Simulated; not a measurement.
The system is Al.

```
Al
1.0
    -1.59122    1.59122    1.59122
     1.59122   -1.59122    1.59122
     1.59122    1.59122   -1.59122
Al
1
Cartesian
  0.0000 0.0000 0.0000
```

This isn't the form of Al at room conditions, which is fcc.

Below is the output of the program for this cell. Logs are shortened: lines on timing, memory, paths and dates and some standing lists are left out, and cuts for length are marked.

```text
Warning: RAYON_NUM_THREADS=2 ignored (pool sized by the plan → 2); use --threads N
Engine: dft, aarch64-unknown-linux-gnu
Pseudopotentials: kind: paw
Pseudopotential: Al, paw, valence charge 3, recommended cutoff 420 eV (normal), Al.paw
Functional definition: PBEsol
  exchange = pbesol_x
  correlation = pbesol_c
Crystal: 1 atoms, lattice volume = 16.116 Å³
Basis set: ecut = 420 eV, 321 PW (Γ), exchange–correlation on 40×40×40 points (8 copies of the dense FFT grid, shifted against one another)
Bands: 6, of which v1, the nominal top of the filled ones, is band 2 counted from 1 (1 counted from 0)
Symmetry: 48 space group operations
Space group: Im-3m (ITA 229), of the structure as read, at distance tolerance 2.5e-5 Å
k-points: 72 of 1728
Non-local potential: Al, projectors of the file, l = 0: 2, l = 1: 2, l = 2: 1
PAW form: soft (Blöchl's): semilocal exchange-correlation on the pseudo side does not see the compensation charge
PAW frozen core: Al, regenerated for the run's functional, and the local potential with it (the file was generated under x = pbe(κ = 0.804, μ = 0.2195149727645171), c = pbe(β = 0.06672455060314922))
PAW one-centre angular grid: Al, 110 points (default); XC on 64 Gauss nodes
Initial density: superposition of atomic densities (neutral atoms: chi_scale 0, normalization atom), corrected by the library's trained network
Initial wavefunctions: pseudopotential atomic-orbital guess
Functional: x = pbesol(κ = 0.804, μ = 0.12345679012345678), c = pbesol(β = 0.046)
SCF iter   1: F=—  HF=-524.443522 eV  |F-HF|=—  |Δ(HF+E_count)|=         —  Δρ=4.30e-4  dr2=8.12e-6  ethr=1.77e-3  ⟨swp⟩=4.6  Hψ=3864  notcnv=0
preconditioner: auto → none  [metal: Δε(μ)=0.059 eV  Ē_g=13.418 eV  σ=0.050 eV  W_gap=0.28  n_scr=0 (ndim 8)  ℏωp=16.0 eV  f_vac=0.000  D(μ)=0.50/eV (n_scr^D=0)]
SCF iter   2: F=—  HF=-524.443528 eV  |F-HF|=—  |Δ(HF+E_count)|=   5.61e-6  Δρ=2.15e-4  dr2=1.82e-6  ethr=2.71e-7  ⟨swp⟩=2.0  Hψ=1113  notcnv=0
iter 3 did not close the SCF: its close was put off for the readings that it lacked (scf_convergence_deferred on its scf_iter line)
SCF iter   3: F=-524.443528 eV  HF=-524.443528 eV  |F-HF|=5.47e-9  |Δ(HF+E_count)|=   2.69e-7  Δρ=1.30e-5  dr2=2.15e-8  ethr=6.08e-8  ⟨swp⟩=2.1  Hψ=527  notcnv=0
iter 4 did not close the SCF: its close was put off for the readings that it lacked (scf_convergence_deferred on its scf_iter line)
SCF iter   4: F=-524.443528 eV  HF=-524.443528 eV  |F-HF|=2.74e-11  |Δ(HF+E_count)|=   4.69e-9  Δρ=1.20e-6  dr2=6.49e-11  ethr=7.17e-10  ⟨swp⟩=1.3  Hψ=442  notcnv=0
iter 5 did not close the SCF: its close was put off for the readings that it lacked (scf_convergence_deferred on its scf_iter line)
SCF iter   5: F=-524.443528 eV  HF=-524.443528 eV  |F-HF|=2.84e-12  |Δ(HF+E_count)|=  3.75e-12  Δρ=1.24e-7  dr2=2.03e-12  ethr=2.16e-12  ⟨swp⟩=2.2  Hψ=525  notcnv=0
SCF iter   6: F=-524.443528 eV  HF=-524.443528 eV  |F-HF|=2.27e-13  |Δ(HF+E_count)|=  2.84e-12  Δρ=7.31e-9  dr2=7.40e-15  ethr=1.00e-12  ⟨swp⟩=1.9  Hψ=1403  notcnv=0
SCF 1 converged in 6 iterations: F = -524.443528 eV  dr2 = 7.40e-15
  greatest PAW one-centre occupation: 0.465 electrons in one spin orbital (limit 2), on the Al atom at site 0 (counted from 0), in its partial waves of l = 0
relax step   1: F+E_penalty+E_count = -524.44352794 eV  Δ(F+E_penalty+E_count) = +0.000e0 eV  max|allowed force component| = 0.000e0 eV/Å  Δτ_max = 0.0000 Å  P = +2.247 GPa  Ω = 16.116 Å³  (6 SCF iters, dr2 threshold 1.00e-7 eV, accepted)
[... 69 lines left out ...]
SCF converged after 4 iterations
Free energy (F): -524.173079 eV
Harris-Foulkes:  -524.173079 eV  (|F-HF|=1.02e-12)
Internal energy: -524.169185 eV  (E = F + TS)
E sigma→0 (E₀):  -524.171132 eV
Entropy (-TS):   -0.003893 eV (-3.893 meV/atom)
Fermi energy:    10.641245 eV
--- Per-component energies (eV) ---
  E_band       = 16.569198
  E_kinetic    = 26.897500
  E_local      = 13.546628  (includes V_loc(G=0)·N_el)
  E_nonlocal   = 11.190767
  E_hartree    = 0.158634
  E_xc         = -41.113485
  E_vxc        = -31.316589  (∫ρ·V_xc dr)
  E_paw        = -455.216559  (= ΣΔE_a)
  E_vpaw       = -4.066375  (= ΣTr[D̂ρ^β])
  E_aug_tail   = -0.000003  (compensation charges beyond the density's cutoff)
  E_ewald      = -79.651808
  E_core_change = 0.019139  (= ΣΔE_core)
  E_smearing   = -0.003893  (= −TS)
  E_closure    = -0.000000  (closes the sum)
  Σ components = -524.173079   (vs F -524.173079, Δ=0.00e0)
--- Forces (eV/Å), atoms counted from 1 ---
  atom   1  Al     0.00000000     0.00000000     0.00000000
  max |Σ_I F_I| component: 6.98e-32 eV/Å
--- Stress (GPa, compression-positive) ---
       30.000194      -0.000000       0.000000
       -0.000000      30.000194      -0.000000
        0.000000       0.000000      30.000194
  P = ⅓ Tr σ = 30.0002 GPa (300.002 kbar)
--- Band table (eV; the first three rows and the last of 72) ---
  k-point 0: bands = ["-2.2566", "25.2893", "25.2893", "25.2893", "28.7717", "28.7717"]
  k-point 1: bands = ["-2.0228", "23.2395", "24.4033", "24.5522", "27.2068", "27.4858"]
  k-point 2: bands = ["-1.3245", "19.3880", "22.8202", "23.3262", "25.5118", "26.6471"]
  k-point 71: bands = ["12.9945", "12.9945", "12.9945", "13.1688", "13.1688", "19.4588"]
--- Relaxed structure (6 steps of the walk, 6 accepted, 2 SCFs on fresh bases) ---
  F+E_penalty+E_count = -524.17307852 eV   max|allowed force component| = 0.000e0 eV/Å   (the final SCF, on the basis selected at the relaxed cell)
  cell:  # Å, volume = 12.9750 Å³
    - [-1.4802960966622973, 1.4802960966622973, 1.4802960966622973]
    - [1.4802960966622973, -1.4802960966622973, 1.4802960966622973]
    - [1.4802960966622973, 1.4802960966622973, -1.4802960966622973]
  atoms:
    - { symbol: Al, position: [0.0, 0.0, 0.0] }
```

Problem. Write the input and the command behind it.

Solution. Relaxation of cell and atoms with PBEsol, no spin polarisation. The files as run (others can give the same):

input.yaml
```yaml
crystal:
  lattice:
    - [-1.59121869, 1.59121869, 1.59121869]
    - [1.59121869, -1.59121869, 1.59121869]
    - [1.59121869, 1.59121869, -1.59121869]
  atoms:
    - { symbol: Al, position: [0.0, 0.0, 0.0] }
hamiltonian:
  xc: pbesol
  pseudopotentials: { kind: paw }
kpoints:
  mp_grid: { grid: [12, 12, 12] }
scf:
  occupations: { method: fermi_dirac, width: 0.05 }
output:
  forces: true
  stress: true
  eigenvalues: true
relax:
  f_tol: 0.01
  max_steps: 40
  cell: { stress_tol: 0.05, p_target: 30.0 }
```

Potentials or basis: built-in PAW.
Command:
```sh
$ dft run input.yaml --threads 2 --pin off --max-ram 5632MiB --backend cpu --events-out ev --progress --plain --runs-dir out
```

Caveat: the volume moved by over 15 %; the plane-wave basis is chosen anew once the cell has moved, so the energies of steps on either side of that aren't comparable; the PAW data sets come from PBE, with cores solved anew for the run's functional, which leaves a small shift of forces and pressure.

The PBEsol cell relaxation behind this took 2.7 s (wall time) on 2 threads of Arm Neoverse V2, with a peak memory of 0.25 GiB. The host was shared, and the program was a development build.
